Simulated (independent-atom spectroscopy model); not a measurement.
**Neutron scattering length density of Ta₂GaC**

Material: Ta₂GaC, density 12.957 g/cm³ (from a DFT-relaxed cell). Computed from tabulated neutron scattering lengths and cross sections; absorption goes as the wavelength, and magnetic scattering is left out.

Wavelength 4 Å.

```
Scattering length density                                : 4.88 × 10⁻⁶ Å⁻²
Critical q                                               : 0.0157 Å⁻¹
Absorption coefficient                                   : 1.72 cm⁻¹
Incoherent coefficient                                   : 0.00318 cm⁻¹
N × coherent cross section (no crystal structure)        : 0.426 cm⁻¹
1/e length, absorption and incoherent                    : 5.80 mm
X-ray scattering length density at Cu Kα (rₑNΣf₁, Henke) : 84.6 × 10⁻⁶ Å⁻²
```
